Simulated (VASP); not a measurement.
# ZrSe₂: optical spectrum of independent particles, by functional

ZrSe₂, P-3m1 (no. 164), 3 atoms in the cell.

| Functional | ε at zero frequency, electronic | Direct gap on the mesh (eV) | Time (s) |
|---|---|---|---|
| HSE06 | 10.56 | 1.83 | 1014 |
| DDH | 10.38 | 1.84 | 926 |
| r2SCAN0 | 7.04 | 2.71 | 681 |

Limits: The 6×6×4 mesh is coarse for a spectrum: peaks stand apart that a denser mesh merges; the pull between electron and hole is left out; ε and the spectrum are means over the tensor's diagonal, which can differ by direction here.

## Input of the first row

INCAR.step1:
```
  PREC = Accurate
  ENCUT = 270
  ISMEAR = 0
  SIGMA = 0.02
  EDIFF = 1E-5
  LASPH = T
  KPAR = 4
  LWAVE = T
  LCHARG = F
  NBANDS = 32
```

INCAR.step2:
```
  PREC = Accurate
  ENCUT = 270
  ISMEAR = 0
  SIGMA = 0.02
  EDIFF = 1E-7
  LASPH = T
  KPAR = 4
  LWAVE = T
  LCHARG = F
  LOPTICS = T
  ALGO = Normal
  NBANDS = 32
  NEDOS = 2000
  CSHIFT = 0.1
  GGA = PE
  LHFCALC = T
  HFSCREEN = 0.2
  ISTART = 1
  PRECFOCK = Fast
```

KPOINTS:
```
k-points
0
Gamma
  6 6 4
```

POSCAR:
```
ZrSe2
1.0
    3.7980000000      0.0000000000      0.0000000000
   -1.8990000000      3.2891644836      0.0000000000
    0.0000000000      0.0000000000      6.1920000000
Zr Se
1 2
Direct
    0.0000000000      0.0000000000      0.0000000000
    0.6666666667      0.3333333333      0.7500000000
    0.3333333333      0.6666666667      0.2500000000
```

Commands (each step's output is kept before the next begins):
```
cat potpaw_PBE.64/Zr_sv/POTCAR potpaw_PBE.64/Se/POTCAR > POTCAR
cp INCAR.step1 INCAR
mpirun -np 4 vasp_std > vasp.out
cp INCAR.step2 INCAR
mpirun -np 4 vasp_std > vasp.out
```

Changes of the last row against the first:
```
(step 2)
- GGA = PE
- HFSCREEN = 0.2
+ METAGGA = R2SCAN
+ AEXX = 0.25
+ LMIXTAU = True
```

VASP 6.6.1 took 1014 s on 4 cores (Intel Xeon Platinum 8259CL @ 2.50GHz (Skylake/Cascade Lake)), a shared host.
